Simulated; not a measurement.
# InTe (Pm-3m): settings compared

The runs below take InTe through single point, equation of state, phonons, with PBEsol, PBE.

Everything below comes from runs of the program. Logs are shortened: lines on timing, memory, paths and dates and some standing lists are left out, and cuts for length are marked.

## 1. The crystal as given

The structure is cubic, space group Pm-3m (No. 221). The conventional cell has a = 3.882 Å, b = 3.882 Å, c = 3.882 Å, α = 90.00°, β = 90.00°, γ = 90.00°. Te (site symmetry m-3m) is surrounded by 8 In at 3.36 Å. Around In (site symmetry m-3m) lie 8 Te at 3.36 Å.

The cell comes from a database or a generator and needn't be the stable form of this composition.

## 2. Single point, PBEsol, 27.50 Å³/atom (volume scaled by 0.94)

input.yaml

```yaml
crystal:
  lattice:
    - [3.8031020067, 0.0, 0.0]
    - [0.0, 3.8031020067, 0.0]
    - [0.0, 0.0, 3.8031020067]
  atoms:
    - { symbol: Te, position: [0.5, 0.5, 0.5] }
    - { symbol: In, position: [0.0, 0.0, 0.0] }
hamiltonian:
  xc: pbesol
  pseudopotentials: { kind: paw }
kpoints:
  mp_grid: { grid: [7, 7, 7] }
scf:
  occupations: { method: fermi_dirac, width: 0.05 }
output:
  forces: true
  stress: true
  eigenvalues: true
```

Potentials or basis: built-in PAW.

Launch:

```
$ dft run input.yaml --threads 2 --pin off --max-ram 5632MiB --backend cpu --events-out ev --progress --plain --runs-dir out
```

Log:

```text
Warning: RAYON_NUM_THREADS=2 ignored (pool sized by the plan → 2); use --threads N
Engine: dft, x86_64-unknown-linux-gnu
Pseudopotentials: kind: paw
Pseudopotential: Te, paw, valence charge 16, recommended cutoff 420 eV (normal), Te.paw
Pseudopotential: In, paw, valence charge 13, recommended cutoff 420 eV (normal), In.paw
Functional definition: PBEsol
  exchange = pbesol_x
  correlation = pbesol_c
Crystal: 2 atoms, lattice volume = 55.006 Å³
Basis set: ecut = 420 eV, 1045 PW (Γ), exchange–correlation on 54×54×54 points (8 copies of the dense FFT grid, shifted against one another)
Bands: 19, of which v1, the nominal top of the filled ones, is band 15 counted from 1 (14 counted from 0)
Symmetry: 48 space group operations
Space group: Pm-3m (ITA 221), of the structure as read, at distance tolerance 3.8e-5 Å
k-points: 20 of 343
Non-local potential: Te, projectors of the file, l = 0: 2, l = 1: 2, l = 2: 2, l = 3: 2
Non-local potential: In, projectors of the file, l = 0: 2, l = 1: 2, l = 2: 2, l = 3: 2
PAW form: soft (Blöchl's): semilocal exchange-correlation on the pseudo side does not see the compensation charge
PAW frozen core: Te, regenerated for the run's functional, and the local potential with it (the file was generated under x = pbe(κ = 0.804, μ = 0.2195149727645171), c = pbe(β = 0.06672455060314922))
PAW frozen core: In, regenerated for the run's functional, and the local potential with it (the file was generated under x = pbe(κ = 0.804, μ = 0.2195149727645171), c = pbe(β = 0.06672455060314922))
PAW one-centre angular grid: Te, 590 points (default); XC on 64 Gauss nodes
PAW one-centre angular grid: In, 590 points (default); XC on 64 Gauss nodes
Initial density: superposition of atomic densities (neutral atoms: chi_scale 0, normalization atom), corrected by the library's trained network
Initial wavefunctions: pseudopotential atomic-orbital guess
Functional: x = pbesol(κ = 0.804, μ = 0.12345679012345678), c = pbesol(β = 0.046)
SCF iter   1: F=—  HF=-12427.093679 eV  |F-HF|=—  |Δ(HF+E_count)|=         —  Δρ=2.82e-3  dr2=7.08e-3  ethr=1.77e-3  ⟨swp⟩=6.5  Hψ=1989  notcnv=0
preconditioner: auto → Kerker (q_TF=auto, 2.452 Å⁻¹)  [metal: Δε(μ)=0.035 eV  Ē_g=14.139 eV  σ=0.050 eV  W_gap=0.17  n_scr=18 (ndim 8)  ℏωp=21.8 eV  f_vac=0.000  D(μ)=2.08/eV (n_scr^D=18)]
SCF iter   2: F=—  HF=-12427.089715 eV  |F-HF|=—  |Δ(HF+E_count)|=   3.96e-3  Δρ=1.48e-3  dr2=1.81e-3  ethr=2.44e-5  ⟨swp⟩=2.7  Hψ=810  notcnv=0
SCF iter   3: F=—  HF=-12427.089107 eV  |F-HF|=—  |Δ(HF+E_count)|=   6.09e-4  Δρ=4.88e-4  dr2=1.41e-4  ethr=6.24e-6  ⟨swp⟩=2.0  Hψ=659  notcnv=0
SCF iter   4: F=—  HF=-12427.089051 eV  |F-HF|=—  |Δ(HF+E_count)|=   5.52e-5  Δρ=2.43e-4  dr2=3.83e-5  ethr=4.87e-7  ⟨swp⟩=2.0  Hψ=602  notcnv=0
SCF iter   5: F=—  HF=-12427.089053 eV  |F-HF|=—  |Δ(HF+E_count)|=   1.80e-6  Δρ=5.64e-5  dr2=2.75e-6  ethr=1.32e-7  ⟨swp⟩=2.4  Hψ=657  notcnv=0
SCF iter   6: F=-12427.089052 eV  HF=-12427.089052 eV  |F-HF|=9.30e-9  |Δ(HF+E_count)|=   9.06e-7  Δρ=7.11e-6  dr2=2.11e-8  ethr=3.45e-10  ⟨swp⟩=5.0  Hψ=2038  notcnv=0
SCF 1 converged in 6 iterations: F = -12427.089052 eV  dr2 = 2.11e-8
SCF converged after 6 iterations
Free energy (F): -12427.089052 eV
Harris-Foulkes:  -12427.089052 eV  (|F-HF|=9.30e-9)
Internal energy: -12427.072036 eV  (E = F + TS)
E sigma→0 (E₀):  -12427.080544 eV
Entropy (-TS):   -0.017017 eV (-8.508 meV/atom)
Fermi energy:    10.424230 eV
--- Per-component energies (eV) ---
  E_band       = -253.076179
  E_kinetic    = 422.329435
  E_local      = -2131.955207  (includes V_loc(G=0)·N_el)
  E_nonlocal   = 60.055856
  E_hartree    = 1140.065152
  E_xc         = -337.503446
  E_vxc        = -204.664993  (∫ρ·V_xc dr)
  E_paw        = -8666.259777  (= ΣΔE_a)
  E_vpaw       = -678.970046  (= ΣTr[D̂ρ^β])
  E_aug_tail   = -0.000164  (compensation charges beyond the density's cutoff)
  E_ewald      = -2914.414602
  E_core_change = 0.610718  (= ΣΔE_core)
  E_smearing   = -0.017017  (= −TS)
  E_closure    = -0.000000  (closes the sum)
  Σ components = -12427.089052   (vs F -12427.089052, Δ=0.00e0)
--- Forces (eV/Å), atoms counted from 1 ---
  atom   1  Te     0.00000000     0.00000000     0.00000000
  atom   2  In     0.00000000     0.00000000     0.00000000
  max |Σ_I F_I| component: 3.16e-30 eV/Å
--- Stress (GPa, compression-positive) ---
       -0.686706       0.000000       0.000000
        0.000000      -0.686706       0.000000
        0.000000       0.000000      -0.686706
  P = ⅓ Tr σ = -0.6867 GPa (-6.867 kbar)
--- Band table (eV; the first three rows and the last of 20) ---
  k-point 0: bands = ["-26.2881", "-26.2881", "-26.2811", "-26.2811", "-26.2811", "-4.0915", "-4.0915", "-3.9791", "-3.9791", "-3.9791", "-2.1238", "7.2127", "8.9321", "8.9321", "8.9321", "14.3962", "14.3962", "17.8899", "17.8899"]
  k-point 1: bands = ["-26.2881", "-26.2867", "-26.2815", "-26.2815", "-26.2811", "-4.0901", "-4.0730", "-3.9878", "-3.9878", "-3.9786", "-1.9660", "6.1642", "9.1250", "9.1250", "9.4223", "14.5569", "15.3089", "17.0698", "17.1136"]
  k-point 2: bands = ["-26.2880", "-26.2834", "-26.2823", "-26.2823", "-26.2810", "-4.0871", "-4.0320", "-4.0071", "-4.0071", "-3.9775", "-1.5434", "4.5334", "9.6448", "9.6448", "10.2011", "14.4738", "15.0247", "15.5740", "15.5740"]
  k-point 19: bands = ["-26.2847", "-26.2847", "-26.2847", "-26.2769", "-26.2769", "-4.0833", "-4.0742", "-4.0742", "-3.9312", "-3.9312", "0.3938", "6.7362", "7.4166", "7.4166", "8.0471", "10.4085", "10.4085", "11.4194", "24.0857"]
```

It took 1.6 s on 2 threads of Intel Xeon at 2.50GHz (Skylake/Cascade Lake), shared host; peak memory 0.35 GiB.

Results:

```yaml
Free_energy: -12427.0891 eV
Pressure: -0.7 GPa
Band_gap_on_the_k_mesh: none (metal or under the smearing width)
```

Caveat: the PAW data sets come from PBE, with cores solved anew for the run's functional, which leaves a small shift of forces and pressure.

## 3. Single point, PBEsol, 28.09 Å³/atom (volume scaled by 0.96)

Changes to input.yaml since step 2:

```diff
@@ -2,5 +2,5 @@
   lattice:
-    - [3.8031020067, 0.0, 0.0]
-    - [0.0, 3.8031020067, 0.0]
-    - [0.0, 0.0, 3.8031020067]
+    - [3.8298852976, 0.0, 0.0]
+    - [0.0, 3.8298852976, 0.0]
+    - [0.0, 0.0, 3.8298852976]
   atoms:
```

Potentials or basis: built-in PAW.

Launch:

```
$ dft run input.yaml --threads 2 --pin off --max-ram 5632MiB --backend cpu --events-out ev --progress --plain --runs-dir out
```

Run time: 1.7 s. Hardware: 2 threads of Intel Xeon at 2.50GHz (Skylake/Cascade Lake), shared host; peak memory 0.35 GiB.

Results (log left out):

```
Free energy            : -12427.0817 eV
Pressure               : -1.3 GPa
Band gap on the k mesh : none (metal or under the smearing width)
```

Caveat: the PAW data sets come from PBE, with cores solved anew for the run's functional, which leaves a small shift of forces and pressure.

## 4. Single point, PBEsol, 28.67 Å³/atom (volume scaled by 0.98)

Changes to input.yaml since step 3:

```diff
@@ -2,5 +2,5 @@
   lattice:
-    - [3.8298852976, 0.0, 0.0]
-    - [0.0, 3.8298852976, 0.0]
-    - [0.0, 0.0, 3.8298852976]
+    - [3.8562991344, 0.0, 0.0]
+    - [0.0, 3.8562991344, 0.0]
+    - [0.0, 0.0, 3.8562991344]
   atoms:
```

Launch:

```
$ dft run input.yaml --threads 2 --pin off --max-ram 5632MiB --backend cpu --events-out ev --progress --plain --runs-dir out
```

It took 1.7 s on 2 threads of Intel Xeon at 2.50GHz (Skylake/Cascade Lake), shared host; peak memory 0.35 GiB.

The run converged. Its results:

```
Free energy            : -12427.0697 eV
Pressure               : -2.0 GPa
Band gap on the k mesh : none (metal or under the smearing width)
```

Caveat: the PAW data sets come from PBE, with cores solved anew for the run's functional, which leaves a small shift of forces and pressure.

## 5. Single point, PBEsol, 29.26 Å³/atom

Changes to input.yaml since step 4:

```diff
@@ -2,5 +2,5 @@
   lattice:
-    - [3.8562991344, 0.0, 0.0]
-    - [0.0, 3.8562991344, 0.0]
-    - [0.0, 0.0, 3.8562991344]
+    - [3.882356, 0.0, 0.0]
+    - [0.0, 3.882356, 0.0]
+    - [0.0, 0.0, 3.882356]
   atoms:
```

Launch:

```
$ dft run input.yaml --threads 2 --pin off --max-ram 5632MiB --backend cpu --events-out ev --progress --plain --runs-dir out
```

Run time: 1.8 s. Hardware: 2 threads of Intel Xeon at 2.50GHz (Skylake/Cascade Lake), shared host; peak memory 0.35 GiB.

The run converged. Its results:

* Free energy: -12427.0530 eV
* Pressure: -2.6 GPa
* Band gap on the k mesh: none (metal or under the smearing width)

Caveat: the PAW data sets come from PBE, with cores solved anew for the run's functional, which leaves a small shift of forces and pressure.

## 6. Single point, PBEsol, 29.84 Å³/atom (volume scaled by 1.02)

Changes to input.yaml since step 5:

```diff
@@ -2,5 +2,5 @@
   lattice:
-    - [3.882356, 0.0, 0.0]
-    - [0.0, 3.882356, 0.0]
-    - [0.0, 0.0, 3.882356]
+    - [3.9080677162, 0.0, 0.0]
+    - [0.0, 3.9080677162, 0.0]
+    - [0.0, 0.0, 3.9080677162]
   atoms:
```

Potentials or basis: built-in PAW.

Launch:

```
$ dft run input.yaml --threads 2 --pin off --max-ram 5632MiB --backend cpu --events-out ev --progress --plain --runs-dir out
```

It took 1.9 s on 2 threads of Intel Xeon at 2.50GHz (Skylake/Cascade Lake), shared host; peak memory 0.35 GiB.

Results (log left out):

```yaml
Free_energy: -12427.0316 eV
Pressure: -3.2 GPa
Band_gap_on_the_k_mesh: none (metal or under the smearing width)
```

Caveat: the PAW data sets come from PBE, with cores solved anew for the run's functional, which leaves a small shift of forces and pressure.

## 7. Single point, PBEsol, 30.43 Å³/atom (volume scaled by 1.04)

Changes to input.yaml since step 6:

```diff
@@ -2,5 +2,5 @@
   lattice:
-    - [3.9080677162, 0.0, 0.0]
-    - [0.0, 3.9080677162, 0.0]
-    - [0.0, 0.0, 3.9080677162]
+    - [3.9334454904, 0.0, 0.0]
+    - [0.0, 3.9334454904, 0.0]
+    - [0.0, 0.0, 3.9334454904]
   atoms:
@@ -19 +19,5 @@
   eigenvalues: true
+  write_density: true
+  write_potential: true
+  elf: true
+  volumetric_format: npy
```

Launch:

```
$ dft run input.yaml --threads 2 --pin off --max-ram 5632MiB --backend cpu --events-out ev --progress --plain --runs-dir out
```

Run time: 2.3 s. Hardware: 2 threads of Intel Xeon at 2.50GHz (Skylake/Cascade Lake), shared host; peak memory 0.36 GiB.

Results (log left out):

```yaml
Free_energy: -12427.0058 eV
Pressure: -3.8 GPa
Band_gap_on_the_k_mesh: none (metal or under the smearing width)
```

Caveat: the PAW data sets come from PBE, with cores solved anew for the run's functional, which leaves a small shift of forces and pressure.

## 8. Single point, PBEsol, 31.01 Å³/atom (volume scaled by 1.06)

Changes to input.yaml since step 7:

```diff
@@ -2,5 +2,5 @@
   lattice:
-    - [3.9334454904, 0.0, 0.0]
-    - [0.0, 3.9334454904, 0.0]
-    - [0.0, 0.0, 3.9334454904]
+    - [3.9584999588, 0.0, 0.0]
+    - [0.0, 3.9584999588, 0.0]
+    - [0.0, 0.0, 3.9584999588]
   atoms:
```

Launch:

```
$ dft run input.yaml --threads 2 --pin off --max-ram 5632MiB --backend cpu --events-out ev --progress --plain --runs-dir out
```

Run time: 2.5 s. Hardware: 2 threads of Intel Xeon at 2.50GHz (Skylake/Cascade Lake), shared host; peak memory 0.36 GiB.

It converged, with:

| Quantity | Value |
| --- | --- |
| Free energy | -12426.9764 eV |
| Pressure | -4.3 GPa |
| Band gap on the k mesh | none (metal or under the smearing width) |

Caveat: the PAW data sets come from PBE, with cores solved anew for the run's functional, which leaves a small shift of forces and pressure.

## 9. Equation of state, PBEsol

Potentials or basis: built-in PAW.

No new run: the results of the series are fitted here.

What came out:

```
Equilibrium volume : 26.98 Å³/atom (rough: see the caveat)
Bulk modulus       : 33 GPa (rough)
```

Energy against volume, from the lowest point:
| volume (Å³/atom) | energy (meV/atom) |
| --- | --- |
| 27.503 | 0.00 |
| 28.088 | 3.69 |
| 28.674 | 9.67 |
| 29.259 | 18.02 |
| 29.844 | 28.74 |
| 30.429 | 41.61 |
| 31.014 | 56.35 |

Caveat: the fit is doubtful: noisy points or a state that changes with volume; the minimum lies near or beyond the end of the volumes run. The run has no spin-orbit coupling, so splittings on Te are missing.

## 10. Phonons, PBE

input.yaml

```yaml
crystal:
  lattice:
    - [3.882356, 0.0, 0.0]
    - [0.0, 3.882356, 0.0]
    - [0.0, 0.0, 3.882356]
  atoms:
    - { symbol: Te, position: [0.5, 0.5, 0.5] }
    - { symbol: In, position: [0.0, 0.0, 0.0] }
hamiltonian:
  xc: pbe
  pseudopotentials: { kind: paw }
kpoints:
  mp_grid: { grid: [6, 6, 6] }
scf:
  occupations: { method: fermi_dirac, width: 0.05 }
phonons:
  method: dfpt
  qmesh: [2, 2, 2]
  temperatures: { t_max: 1000, t_step: 100 }
  qpath:
    path:
      - [[0.0, 0.0, 0.0], [0.0, 0.5, 0.0], [0.5, 0.5, 0.0], [0.0, 0.0, 0.0], [0.5, 0.5, 0.5], [0.0, 0.5, 0.0]]
      - [[0.5, 0.5, 0.0], [0.5, 0.5, 0.5]]
    npoints: 8
```

Potentials or basis: built-in PAW.

Launch:

```
$ dft run input.yaml --threads 2 --pin off --max-ram 5632MiB --backend cpu --events-out ev --progress --plain --runs-dir out
```

Log:

```text
Warning: RAYON_NUM_THREADS=2 ignored (pool sized by the plan → 2); use --threads N
[... 4 set-up lines as earlier in the session ...]
Functional definition: PBE
  parameter kappa = 0.804
  parameter beta = 0.06672455060314922
  exchange = pbe_x(kappa = kappa, mu = beta*pi^2/3)
  correlation = pbe_c(beta = beta)
Crystal: 2 atoms, lattice volume = 58.518 Å³
Basis set: ecut = 420 eV, 1189 PW (Γ), exchange–correlation on 54×54×54 points (8 copies of the dense FFT grid, shifted against one another)
Bands: 19, of which v1, the nominal top of the filled ones, is band 15 counted from 1 (14 counted from 0)
[... 1 set-up line as earlier in the session ...]
k-points: 20 of 216
[... 7 set-up lines as earlier in the session ...]
Functional: x = pbe(κ = 0.804, μ = 0.2195149727645171), c = pbe(β = 0.06672455060314922)
SCF iter   1: F=—  HF=-12577.983509 eV  |F-HF|=—  |Δ(HF+E_count)|=         —  Δρ=1.25e-3  dr2=2.22e-3  ethr=1.77e-3  ⟨swp⟩=6.8  Hψ=2039  notcnv=0
preconditioner: auto → Kerker (q_TF=auto, 2.427 Å⁻¹)  [metal: Δε(μ)=0.016 eV  Ē_g=14.015 eV  σ=0.050 eV  W_gap=0.08  n_scr=18 (ndim 8)  ℏωp=21.2 eV  f_vac=0.000  D(μ)=2.04/eV (n_scr^D=18)]
SCF iter   2: F=—  HF=-12577.981894 eV  |F-HF|=—  |Δ(HF+E_count)|=   1.61e-3  Δρ=6.79e-4  dr2=5.56e-4  ethr=7.66e-6  ⟨swp⟩=2.7  Hψ=905  notcnv=0
[... 18 lines left out ...]
DFPT response loops at q = (-0.5, -0.5, -0.5) (fractional): mixed as the last ones told, above
SCF converged after 9 iterations
Free energy (F): -12577.981886 eV
Harris-Foulkes:  -12577.981886 eV  (|F-HF|=3.64e-12)
Internal energy: -12577.967134 eV  (E = F + TS)
E sigma→0 (E₀):  -12577.974510 eV
Entropy (-TS):   -0.014752 eV (-7.376 meV/atom)
Fermi energy:    9.570238 eV
--- Per-component energies (eV) ---
  E_band       = -274.300413
  E_kinetic    = 420.312003
  E_local      = -2222.079763  (includes V_loc(G=0)·N_el)
  E_nonlocal   = 56.134589
  E_hartree    = 1176.460560
  E_xc         = -339.778478
  E_vxc        = -203.354929  (∫ρ·V_xc dr)
  E_paw        = -8814.095814  (= ΣΔE_a)
  E_vpaw       = -678.233165  (= ΣTr[D̂ρ^β])
  E_aug_tail   = -0.000172  (compensation charges beyond the density's cutoff)
  E_ewald      = -2854.920059
  E_smearing   = -0.014752  (= −TS)
  E_closure    = 0.000000  (closes the sum)
  Σ components = -12577.981886   (vs F -12577.981886, Δ=0.00e0)
--- Band table (eV; the first three rows and the last of 20) ---
  k-point 0: bands = ["-27.0923", "-27.0923", "-27.0872", "-27.0872", "-27.0872", "-4.8480", "-4.8480", "-4.7562", "-4.7562", "-4.7562", "-2.5084", "6.3109", "8.2513", "8.2513", "8.2513", "13.7472", "13.7472", "16.7084", "16.7084"]
  k-point 1: bands = ["-27.0923", "-27.0909", "-27.0875", "-27.0875", "-27.0872", "-4.8466", "-4.8280", "-4.7651", "-4.7651", "-4.7556", "-2.3186", "5.2096", "8.4865", "8.4865", "8.7329", "13.9622", "14.5319", "15.8107", "15.8107"]
  k-point 2: bands = ["-27.0922", "-27.0882", "-27.0882", "-27.0880", "-27.0871", "-4.8439", "-4.7883", "-4.7828", "-4.7828", "-4.7545", "-1.8514", "3.5885", "9.0768", "9.0768", "9.6467", "12.8588", "14.2043", "14.2043", "14.5755"]
  k-point 19: bands = ["-27.0899", "-27.0899", "-27.0899", "-27.0835", "-27.0835", "-4.8339", "-4.8339", "-4.8339", "-4.7127", "-4.7127", "-0.2727", "6.9140", "6.9140", "6.9140", "7.1836", "9.4844", "9.4844", "9.4844", "24.2141"]
--- Phonons (Γ-DFPT): 2 representative perturbations + reference (Σ response iterations 6) ---
  ASR residual: 2.916e-4 → 0.000e0 eV/Å²; symmetrization residual: 7.361e-6 eV/Å²
  ASR residual per site (eV/Å²): 2.92e-4 1.23e-4
  Γ frequencies (cm⁻¹): 0.00 0.00 0.00 36.51 36.51 36.51
--- Phonons (arbitrary-q DFPT): 4 irreducible q on the 2×2×2 mesh ---
  q = [0.0000, 0.0000, 0.0000] (star 1, of the zone-centre solve; hermiticity 4.96e-5, symmetrization 5.42e-10): -0.00 -0.00 -0.00 36.51 36.51 36.51
  q = [0.0000, 0.0000, -0.5000] (star 3, 4 solved perturbations in 208 linear systems a pass and spin channel, the states on 64 of 216 k-point pairs; hermiticity 1.43e-13, symmetrization 9.48e-12): -31.99 -31.99 38.35 38.35 64.52 75.81
  q = [0.0000, -0.5000, -0.5000] (star 3, 4 solved perturbations in 208 linear systems a pass and spin channel, the states on 64 of 216 k-point pairs; hermiticity 1.55e-5, symmetrization 7.52e-13): -123.69 -11.30 44.92 44.92 72.69 72.69
  q = [-0.5000, -0.5000, -0.5000] (star 1, 2 solved perturbations on 40 of 216 k-point pairs; hermiticity 2.12e-13, symmetrization 7.87e-11): 64.32 64.32 64.32 71.00 71.00 71.00
  sum rule: each row above includes the acoustic sum rule's correction from the zone centre's row sums; it moved no ω² by more than (0.79 cm⁻¹)²
  mesh force constants: q→R imaginary residual 1.05e-17; ASR residual 2.916e-4 → 0.000e0 eV/Å²; symmetrization residual 2.442e-15 eV/Å²
  interpolated dispersion: 50 rows × 6 modes
  density of states and harmonic sums: on the 16×16×16 q-mesh, interpolated from the force constants of a 2×2×2 supercell (no non-analytic term)
  largest difference from the sums on the solved wave vectors: F 2.12e-1 eV, S 2.64e-4 and C_V 5.46e-5 eV/K
  zero-point energy: 0.014193 eV/cell   skipped modes (ω ≤ 0): 212, of them read as no rigid motion or as one in doubt: 209 (1.271e0 modes/cell left out, lowest -123.69 cm⁻¹)   left out of the sums: 2.12e-1 of the cell's modes: C_V's classical limit lies that fraction below 3 k_B per atom; for a crystal, a wire or a layer, F and S can be off by more, and a phonons.interpolated_qmesh denser along its periods is the remedy for the sampling
```

Wall time 64 s (2 threads of Intel Xeon at 2.50GHz (Skylake/Cascade Lake), shared host); peak memory 0.56 GiB.

Results:

* Free energy: -12577.9819 eV
* Band gap on the k mesh: none (metal or under the smearing width)
* Highest phonon frequency: 76 cm⁻¹
* Most unstable mode: 124i cm⁻¹

Levels at points of the mesh, in eV from the Fermi level:
```csv
k point,band 11,band 12,band 13,band 14,band 15,band 16,band 17,band 18
"(0.00, 0.00, 0.00)",-12.08,-3.26,-1.32,-1.32,-1.32,4.18,4.18,7.14
"(0.00, 0.00, -0.50)",-11.11,-6.73,-0.09,-0.09,1.43,1.46,3.82,3.82
"(0.00, -0.50, -0.50)",-10.26,-4.36,-4.36,-4.01,0.35,5.01,5.01,5.53
"(-0.50, -0.50, -0.50)",-9.84,-2.66,-2.66,-2.66,-2.39,-0.09,-0.09,-0.09
```

Phonon frequencies in cm⁻¹ (negative: imaginary):
| q point | frequencies |
| --- | --- |
| (0.000, 0.000, 0.000) | 0 0 0 37 37 37 |
| (0.000, 0.000, -0.500) | -32 -32 38 38 65 76 |
| (0.000, -0.500, -0.500) | -124 -11 45 45 73 73 |
| (-0.500, -0.500, -0.500) | 64 64 64 71 71 71 |

Caveat: some modes are imaginary; the q mesh is small, so phonon branches between its points and thermal values are rough. The run has no spin-orbit coupling, so splittings on Te are missing.
